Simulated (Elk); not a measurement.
DyN: Fourier components of the all-electron density

```yaml
crystal:
  lattice:
    - [0.00000, 2.45250, 2.45250]
    - [2.45250, 0.00000, 2.45250]
    - [2.45250, 2.45250, 0.00000]
  atoms:
    - { symbol: Dy, position: [0.00000, 0.00000, 0.00000] }
    - { symbol: N, position: [0.50000, 0.50000, 0.50000] }
```

Atoms are numbered in the order listed.

The geometry is COD entry 9008624, unchecked; take it as a test cell.

Semilocal functionals without a Hubbard term describe localised f shells poorly; where the shell is localised, the real material differs.

Runs of this kind can end on a higher state of the open shell or of the magnetic order, so this needn't be the ground state of the method.

No spin–orbit coupling, which matters for the heavy atoms here.

Theory: DFT, PBE, all-electron APW+lo, Dirac cores, scalar-relativistic bands (Elk 11.2.3 with local patches).

Sampling and basis: a Γ-centred 10×10×10 k mesh, Fermi–Dirac smearing of 0.0272 eV, R·Kmax = 8 on the mean sphere radius, lmax = 10, spin-polarised from start moments Dy1 up, ending with a cell moment of 5.02 μB; no run of a second program bears this one out, and levels, gaps and moments can depend on Elk's basis and start.

|F| is in electrons for the cell listed above (2 atoms), for atoms at rest (no thermal factor, no anomalous dispersion); h k l refer to that cell's reciprocal vectors, one member of each set of equal d and |F|.

(1) List the first reflections with d and |F|.

(2) What is F(000)?

Results:

(1) 
```
  h k l  count   d (Å)  sin θ/λ (1/Å)  F modulus (e)
  1 0 0      8  2.8319          0.177          51.03
  1 0 1      6  2.4525          0.204          59.21
 1 0 -1     12  1.7342          0.288          52.08
  2 1 2     24  1.4789          0.338          42.77
  0 2 0      8  1.4160          0.353          47.32
  2 0 2      6  1.2262          0.408          43.87
 0 2 -1     24  1.1253          0.444          37.52
 2 -1 1     24  1.0968          0.456          41.18
  3 2 3     24  1.0012          0.499          38.98
  3 0 0      8  0.9440          0.530          33.86
1 -2 -2     24  0.9440          0.530          33.83
  4 2 2     12  0.8671          0.577          35.59
```

(2) The number of electrons in the cell, 73.

Timing: the Elk run behind this (2 atoms in its input) took 4.2 min of wall time on one thread (processor not recorded).
